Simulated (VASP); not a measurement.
# CsBr (Pm-3m) in VASP: density of states with PBE

Aim: the density of states of CsBr with PBE.

All numbers are computed with VASP 6.6.1; they aren't measurements. Logs are shortened: lines on timing, memory, paths and dates and some standing lists are left out, and cuts for length are marked.

**1. The structure**

The structure is cubic, space group Pm-3m (No. 221). Conventional cell: a = 4.389 Å, b = 4.389 Å, c = 4.389 Å, α = 90.00°, β = 90.00°, γ = 90.00°. Cs (site symmetry m-3m) has 8 Br at 3.80 Å as nearest neighbours. Br (site symmetry m-3m) has 8 Cs at 3.80 Å as nearest neighbours.

**2. Density of states, PBE**

Contents of POSCAR:

```
CsBr
1.0
    4.3893097666      0.0000000000      0.0000000000
    0.0000000000      4.3893097666      0.0000000000
    0.0000000000      0.0000000000      4.3893097666
Cs Br
1 1
Direct
    0.0000000000      0.0000000000      0.0000000000
    0.5000000000      0.5000000000      0.5000000000
```

Contents of INCAR.step1:

```
SYSTEM = CsBr
PREC = Accurate ; ENCUT = 520
EDIFF = 1E-6 ; ISMEAR = 0
SIGMA = 0.02 ; LREAL = .FALSE.
LASPH = .TRUE. ; NELM = 100
ALGO = Normal ; ISIF = 2
LWAVE = .FALSE. ; LCHARG = .TRUE.
GGA = PE ; NBANDS = 15
```

Contents of KPOINTS.step1:

```
Automatic mesh
0
G
  6 6 6
  0 0 0
```

Contents of INCAR.step2:

```
SYSTEM = CsBr
PREC = Accurate ; ENCUT = 520
EDIFF = 1E-6 ; ISMEAR = -5
SIGMA = 0.02 ; LREAL = .FALSE.
LASPH = .TRUE. ; NELM = 100
ALGO = Normal ; ISIF = 2
LWAVE = .FALSE. ; LCHARG = .FALSE.
GGA = PE ; LORBIT = 11
NEDOS = 1001 ; ICHARG = 11
```

Contents of KPOINTS.step2:

```
Automatic mesh
0
G
  9 9 9
  0 0 0
```

Potentials or basis: VASP PAW PBE potentials, release 64 (Cs_sv, Br).

Run with:

```sh
$ cat potpaw_PBE.64/Cs_sv/POTCAR potpaw_PBE.64/Br/POTCAR > POTCAR
$ cp INCAR.step1 INCAR
$ cp KPOINTS.step1 KPOINTS
$ mpirun -np 1 vasp_std > vasp.out
$ cp INCAR.step2 INCAR
$ cp KPOINTS.step2 KPOINTS
$ mpirun -np 1 vasp_std > vasp.out
```

OUTCAR:

```text
SYSTEM = CsBr
   PREC = Accurate
   ENCUT = 520
   EDIFF = 1E-6
   ISMEAR = -5
   LREAL = .FALSE.
   LASPH = .TRUE.
   NELM = 100
   ISIF = 2
   GGA = PE
   LORBIT = 11
   ICHARG = 11

 ion  position               nearest neighbor table
   1  0.000  0.000  0.000-
   2  0.500  0.500  0.500-

  LATTYP: Found a simple cubic cell.
 ALAT       =     4.3893097666

  Lattice vectors:

 A1 = (   4.3893097666,   0.0000000000,   0.0000000000)
 A2 = (   0.0000000000,   4.3893097666,   0.0000000000)
 A3 = (   0.0000000000,   0.0000000000,   4.3893097666)

Analysis of symmetry for initial positions (statically):
=====================================================================
 Subroutine PRICEL returns:
 Original cell was already a primitive cell.

 Routine SETGRP: Setting up the symmetry group for a
 simple cubic supercell.

 Subroutine GETGRP returns: Found 48 space group operations
 (whereof 48 operations were pure point group operations)
 out of a pool of 48 trial point group operations.

The static configuration has the point symmetry O_h .

Analysis of symmetry for dynamics (positions and initial velocities):
=====================================================================
 Subroutine PRICEL returns:
 Original cell was already a primitive cell.

 Routine SETGRP: Setting up the symmetry group for a
 simple cubic supercell.

 Subroutine GETGRP returns: Found 48 space group operations
 (whereof 48 operations were pure point group operations)
 out of a pool of 48 trial point group operations.

The dynamic configuration has the point symmetry O_h .

 Subroutine INISYM returns: Found 48 space group operations
 (whereof 48 operations are pure point group operations),
 and found     1 'primitive' translations

----------------------------------------------------------------------------------------

                                     Primitive cell

  volume of cell :      84.5646

  direct lattice vectors                    reciprocal lattice vectors
     4.389309767  0.000000000  0.000000000     0.227826254  0.000000000  0.000000000
     0.000000000  4.389309767  0.000000000     0.000000000  0.227826254  0.000000000
     0.000000000  0.000000000  4.389309767     0.000000000  0.000000000  0.227826254

  length of vectors
     4.389309767  4.389309767  4.389309767     0.227826254  0.227826254  0.227826254

  position of ions in fractional coordinates (direct lattice)
     0.000000000  0.000000000  0.000000000
     0.500000000  0.500000000  0.500000000

  ion indices of the primitive-cell ions
   primitive index   ion index
                 1           1
                 2           2

----------------------------------------------------------------------------------------

 KPOINTS: Automatic mesh

Automatic generation of k-mesh.
 Grid dimensions read from file:
 generate k-points for:    9    9    9

 Generating k-lattice:

  Cartesian coordinates                     Fractional coordinates (reciprocal lattice)
     0.025314028  0.000000000  0.000000000     0.111111111  0.000000000  0.000000000
     0.000000000  0.025314028  0.000000000     0.000000000  0.111111111  0.000000000
     0.000000000  0.000000000  0.025314028     0.000000000  0.000000000  0.111111111

  Length of vectors
     0.025314028  0.025314028  0.025314028

  Shift w.r.t. Gamma in fractional coordinates (k-lattice)
     0.000000000  0.000000000  0.000000000

 TETIRR: Found    353 inequivalent tetrahedra from     4374

 Subroutine IBZKPT returns following result:
 ===========================================

 Found     35 irreducible k-points:

 Following reciprocal coordinates:
            Coordinates               Weight
  0.000000  0.000000  0.000000      1.000000
  0.111111  0.000000  0.000000      6.000000
  0.222222  0.000000  0.000000      6.000000
  0.333333  0.000000  0.000000      6.000000
  0.444444  0.000000  0.000000      6.000000
  0.111111  0.111111  0.000000     12.000000
[... 16 lines left out ...]
  0.333333  0.333333  0.111111     24.000000
  0.444444  0.333333  0.111111     48.000000
 [... further k-points ...]
   k-points           NKPTS =     35   k-points in BZ     NKDIM =     35   number of bands    NBANDS=     12
   number of dos      NEDOS =   1001   number of ions     NIONS =      2
   total plane-waves  NPLWV =  46656
   dimension x,y,z NGX =    36 NGY =   36 NGZ =   36
   dimension x,y,z NGXF=    72 NGYF=   72 NGZF=   72
   ions per type =               1   1
   NGX,Y,Z   is equivalent  to a cutoff of  13.64, 13.64, 13.64 a.u.
   NGXF,Y,Z  is equivalent  to a cutoff of  27.27, 27.27, 27.27 a.u.
 SYSTEM =  CsBr
   PREC   = accura    normal or accurate (medium, high low for compatibility)
   ISTART =      0    job   : 0-new  1-cont  2-samecut
   ICHARG =     11    charge: 1-file 2-atom 10-const
   ISPIN  =      1    spin polarized calculation?
   LNONCOLLINEAR =      F non collinear calculations
   LSORBIT =      F    spin-orbit coupling
   LASPH  =      T    aspherical Exc in radial PAW
   ENCUT  =  520.0 eV  38.22 Ry    6.18 a.u.   8.16  8.16  8.16*2*pi/ulx,y,z
   NELM   =    100;   NELMIN=  2; NELMDL=  0     # of ELM steps
   EDIFF  = 0.1E-05   stopping-criterion for ELM
   LREAL  =      F    real-space projection
   EDIFFG = 0.1E-04   stopping-criterion for IOM
   NSW    =      0    number of steps for IOM
   IBRION =     -1    ionic relax: 0-MD 1-quasi-New 2-CG
   NFREE  =      0    steps in history (QN), initial steepest desc. (CG)
   ISIF   =      2    stress and relaxation
   ISYM   =      2    0-nonsym 1-usesym 2-fastsym
   POTIM  = 0.5000    time-step for ionic-motion
   TEBEG  =    0.0;   TEEND  =   0.0 temperature during run
   PSTRESS=    0.0 pullay stress
   NELECT =      16.0000    total number of electrons
   NUPDOWN=      -1.0000    fix difference up-down
   EMIN   =  10.00;   EMAX   =-10.00  energy-range for DOS
   EFERMI =   0.00;   METHOD = LEGACY
   ISMEAR =    -5;   SIGMA  =   0.02  broadening in eV -4-tet -1-fermi 0-gaus
   EFERMI_NEDOS =   21; number of points for ismear=-14 and -15
   IALGO  =     38    algorithm
   IMIX   =      4    mixing-type and parameters
     AMIX     =   0.40;   BMIX     =  1.00
     AMIX_MAG =   1.60;   BMIX_MAG =  1.00
  volume/ion in A,a.u.               =      42.28       285.34
  Fermi-wavevector in a.u.,A,eV,Ry     =   0.939836  1.776032 12.017905  0.883291
  Thomas-Fermi vector in A             =   2.067187
   LORBIT       =     11    0 simple, 1 ext, 2 COOP (PROOUT), +10 PAW based schemes
   GGA     = PE    functional components
   LHFCALC =     F    Hartree Fock is set to
   AEXX    =    0.0000 exact exchange contribution
   IVDW    =     0    specifies the selected vdW correction
   LEPSILON=     F    determine dielectric tensor
   LRPA    =     F    only Hartree local field effects (RPA)
 non-spin polarized calculation
 Fermi weights with tetrahedron method with Bloechl corrections
  energy-cutoff  :      520.00
  volume of cell :       84.56
 maximum number of plane-waves:      2301
 NGX is ok and might be reduce to    36

 number of electron      16.0000003 magnetization

 Free energy of the ion-electron system (eV)
  ---------------------------------------------------
  ext. energy  EPLUGINS =         0.00000000
  ---------------------------------------------------
  free energy    TOTEN  =        -6.02432578 eV

  energy without entropy =       -6.02432578  energy(sigma->0) =       -6.02432578

 E-fermi :  -0.6220     XC(G=0):  -7.7608

 val. band max:       -0.6380873155   @ k =   0.4444   0.4444   0.0000
 cond. band min:       3.6167782311   @ k =   0.0000   0.0000   0.0000
 fundamental gap:      4.2548655465
 Fermi energy:        -0.6219675804

 k-point     1 :       0.0000    0.0000    0.0000
  band No.  band energies     occupation
      1     -20.5241      2.00000
      2     -12.9200      2.00000
      3      -7.1448      2.00000
      4      -7.1448      2.00000
      5      -7.1448      2.00000
      6      -0.6504      2.00000
      7      -0.6504      2.00000
      8      -0.6504      2.00000
      9       3.6168      0.00000
     10       4.3388      0.00000
     11       4.3388      0.00000
     12       8.2555      0.00000

 k-point     2 :       0.1111    0.0000    0.0000
  band No.  band energies     occupation
      1     -20.5196      2.00000
      2     -12.9201      2.00000
      3      -7.1877      2.00000
      4      -7.1356      2.00000
      5      -7.1356      2.00000
      6      -0.8282      2.00000
      7      -0.6681      2.00000
      8      -0.6681      2.00000
      9       3.9014      0.00000
     10       4.4133      0.00000
     11       4.5896      0.00000
     12       8.1860      0.00000

 k-point     3 :       0.2222    0.0000    0.0000
  band No.  band energies     occupation
      1     -20.5081      2.00000
      2     -12.9209      2.00000
      3      -7.2916      2.00000
      4      -7.1120      2.00000
      5      -7.1120      2.00000
      6      -1.2142      2.00000
      7      -0.7139      2.00000
      8      -0.7139      2.00000
      9       4.6134      0.00000
     10       4.6269      0.00000
     11       5.2547      0.00000
     12       8.0451      0.00000

 k-point     4 :       0.3333    0.0000    0.0000
  band No.  band energies     occupation
      1     -20.4949      2.00000
      2     -12.9223      2.00000
      3      -7.4021      2.00000
      4      -7.0848      2.00000
      5      -7.0848      2.00000
      6      -1.5813      2.00000
      7      -0.7674      2.00000
      8      -0.7674      2.00000
      9       4.9375      0.00000
     10       5.4895      0.00000
     11       6.0923      0.00000
     12       7.9688      0.00000

 k-point     5 :       0.4444    0.0000    0.0000
  band No.  band energies     occupation
      1     -20.4862      2.00000
      2     -12.9236      2.00000
      3      -7.4702      2.00000
      4      -7.0667      2.00000
      5      -7.0667      2.00000
      6      -1.7936      2.00000
      7      -0.8031      2.00000
      8      -0.8031      2.00000
      9       5.2157      0.00000
     10       6.2013      0.00000
     11       6.6700      0.00000
     12       7.7778      0.00000
[... 228 lines left out ...]
      1     -20.4762      2.00000
      2     -12.8870      2.00000
      3      -7.4480      2.00000
      4      -7.2864      2.00000
      5      -7.1233      2.00000
      6      -1.3911      2.00000
      7      -1.0138      2.00000
      8      -0.8086      2.00000
      9       5.3328      0.00000
     10       5.6569      0.00000
     11       6.4888      0.00000
     12       7.1474      0.00000

 k-point    22 :       0.4444    0.2222    0.1111
  band No.  band energies     occupation
      1     -20.4681      2.00000
      2     -12.8784      2.00000
      3      -7.5278      2.00000
      4      -7.2988      2.00000
      5      -7.1099      2.00000
      6      -1.5103      2.00000
      7      -1.0460      2.00000
      8      -0.7775      2.00000
      9       5.4245      0.00000
     10       5.7419      0.00000
     11       6.4933      0.00000
     12       7.1600      0.00000

 k-point    23 :       0.3333    0.3333    0.1111
  band No.  band energies     occupation
      1     -20.4643      2.00000
      2     -12.8643      2.00000
      3      -7.4943      2.00000
      4      -7.4273      2.00000
      5      -7.1031      2.00000
      6      -1.3372      2.00000
      7      -1.1325      2.00000
      8      -0.8016      2.00000
      9       5.1957      0.00000
     10       5.5611      0.00000
     11       6.8054      0.00000
     12       7.1255      0.00000

 k-point    24 :       0.4444    0.3333    0.1111
  band No.  band energies     occupation
      1     -20.4565      2.00000
      2     -12.8493      2.00000
      3      -7.5646      2.00000
      4      -7.4754      2.00000
      5      -7.0890      2.00000
      6      -1.3570      2.00000
      7      -1.1684      2.00000
      8      -0.7773      2.00000
      9       5.1105      0.00000
     10       5.3676      0.00000
     11       6.7461      0.00000
     12       6.8986      0.00000

 [... further k-points ...]

------------------------ aborting loop because EDIFF is reached ----------------------------------------

  FORCE on cell =-STRESS in cart. coord.  units (eV):
  Direction    XX          YY          ZZ          XY          YZ          ZX
  --------------------------------------------------------------------------------------
  -------------------------------------------------------------------------------------
  Total        0.0175796      0.0175796      0.0175796      0.0000000      0.0000000      0.0000000
  in kB        0.3330662      0.3330662      0.3330662      0.0000000      0.0000000      0.0000000
  external PRESSURE =       0.3330662 kB  Pullay stress =       0.0000000 kB

 VOLUME and BASIS-vectors are now :
 -----------------------------------------------------------------------------
  energy-cutoff  :      520.00
  volume of cell :       84.56
      direct lattice vectors                 reciprocal lattice vectors
     4.389309767  0.000000000  0.000000000     0.227826254  0.000000000  0.000000000
     0.000000000  4.389309767  0.000000000     0.000000000  0.227826254  0.000000000
     0.000000000  0.000000000  4.389309767     0.000000000  0.000000000  0.227826254

 POSITION                                       TOTAL-FORCE (eV/Angst)
 -----------------------------------------------------------------------------------
      0.00000      0.00000      0.00000         0.000000      0.000000      0.000000
      2.19465      2.19465      2.19465         0.000000      0.000000      0.000000
 -----------------------------------------------------------------------------------
    total drift:                                0.000000      0.000000      0.000000

  FREE ENERGIE OF THE ION-ELECTRON SYSTEM (eV)
  ---------------------------------------------------
  free  energy   TOTEN  =        -6.0243257785 eV

  energy  without entropy=       -6.0243257785  energy(sigma->0) =       -6.02432578

 total charge

# of ion       s       p       d       tot
------------------------------------------
    1        1.834   4.707   0.025   6.566
    2        1.601   3.276   0.001   4.879
--------------------------------------------------
tot          3.435   7.983   0.027  11.445
```

Run time: 24 s. Hardware: 1 thread of Intel Xeon Platinum 8488C (Sapphire Rapids), shared host; peak memory 0.21 GiB.

What came out:

| Item | Value |
| --- | --- |
| Valence electrons inside the program's atomic spheres | Cs 6.57; Br 4.88 |

States per cell in windows of 1 eV (zero at the valence-band top; states under -8 eV left out):
| from (eV) | total | Cs1_p | Br2_p | Cs1_d | Br2_d | Br2_s | Cs1_s |
| --- | --- | --- | --- | --- | --- | --- | --- |
| -8.0 | 0.00 | 0.00 | 0.00 | 0.00 | 0.00 | 0.00 | 0.00 |
| -7.0 | 6.10 | 4.67 | 0.02 | 0.00 | 0.00 | 0.02 | 0.00 |
| -6.0 | 0.00 | 0.00 | 0.00 | 0.00 | 0.00 | 0.00 | 0.00 |
| -5.0 | 0.00 | 0.00 | 0.00 | 0.00 | 0.00 | 0.00 | 0.00 |
| -4.0 | 0.00 | 0.00 | 0.00 | 0.00 | 0.00 | 0.00 | 0.00 |
| -3.0 | 0.00 | 0.00 | 0.00 | 0.00 | 0.00 | 0.00 | 0.00 |
| -2.0 | 0.11 | 0.00 | 0.05 | 0.00 | 0.00 | 0.00 | 0.00 |
| -1.0 | 5.97 | 0.11 | 3.25 | 0.02 | 0.00 | 0.00 | 0.01 |
| 0.0 | 0.00 | 0.00 | 0.00 | 0.00 | 0.00 | 0.00 | 0.00 |
| 1.0 | 0.00 | 0.00 | 0.00 | 0.00 | 0.00 | 0.00 | 0.00 |
| 2.0 | 0.00 | 0.00 | 0.00 | 0.00 | 0.00 | 0.00 | 0.00 |
| 3.0 | 0.00 | 0.00 | 0.00 | 0.00 | 0.00 | 0.00 | 0.00 |
| 4.0 | 0.05 | 0.00 | 0.00 | 0.00 | 0.00 | 0.00 | 0.00 |
| 5.0 | 1.81 | 0.02 | 0.04 | 0.28 | 0.02 | 0.03 | 0.04 |
| 6.0 | 2.56 | 0.06 | 0.08 | 0.41 | 0.04 | 0.05 | 0.04 |
| 7.0 | 3.07 | 0.05 | 0.15 | 0.67 | 0.08 | 0.01 | 0.01 |

Spin-orbit coupling is left out, which matters for the levels of Cs.
